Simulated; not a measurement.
# NbIr at several levels of theory

One geometry, relaxed with PBE, and single points on it; plane waves with PAW potentials, scalar-relativistic unless the row names spin-orbit coupling. No spin polarisation. Meshes are on the primitive cell of 2 atoms. Gaps are the least over mesh and band path; pressure is positive in compression. Smearing is Gaussian, 0.10 eV.

```cif
data_structure
_symmetry_space_group_name_H-M 'P4/mmm'
_symmetry_Int_Tables_number 123
_cell_length_a 2.8735
_cell_length_b 2.8735
_cell_length_c 3.8898
_cell_angle_alpha 90.000
_cell_angle_beta 90.000
_cell_angle_gamma 90.000
_cell_volume 32.12
loop_
_atom_site_label
_atom_site_type_symbol
_atom_site_symmetry_multiplicity
_atom_site_Wyckoff_symbol
_atom_site_fract_x
_atom_site_fract_y
_atom_site_fract_z
_atom_site_occupancy
Nb1 Nb 1 d 0.50000 0.50000 0.50000 1
Ir1 Ir 1 a 0.00000 0.00000 0.00000 1
```

```json
{"level": "PBE", "cutoff (eV)": "420", "k mesh": "14×14×12", "gap (eV)": "0", "pressure (GPa)": "0.0", "rough cost with bands (core-min)": "0.6"}
{"level": "r2SCAN", "cutoff (eV)": "500", "k mesh": "14×14×12", "gap (eV)": "0", "pressure (GPa)": "-3.7", "rough cost with bands (core-min)": "1.1"}
{"level": "PBE with spin-orbit coupling", "cutoff (eV)": "420", "k mesh": "14×14×12", "gap (eV)": "0", "pressure (GPa)": "0.0", "rough cost with bands (core-min)": "1.4"}
{"level": "PBEsol", "cutoff (eV)": "420", "k mesh": "14×14×12", "gap (eV)": "0", "pressure (GPa)": "-8.3", "rough cost with bands (core-min)": "0.6"}
```

Spin-orbit coupling is left out except in a row that names it, which matters for the bands of heavy elements.

Hardware for the timed runs behind this: one thread of Arm Neoverse V1. The hosts were shared, and the program was a development build.
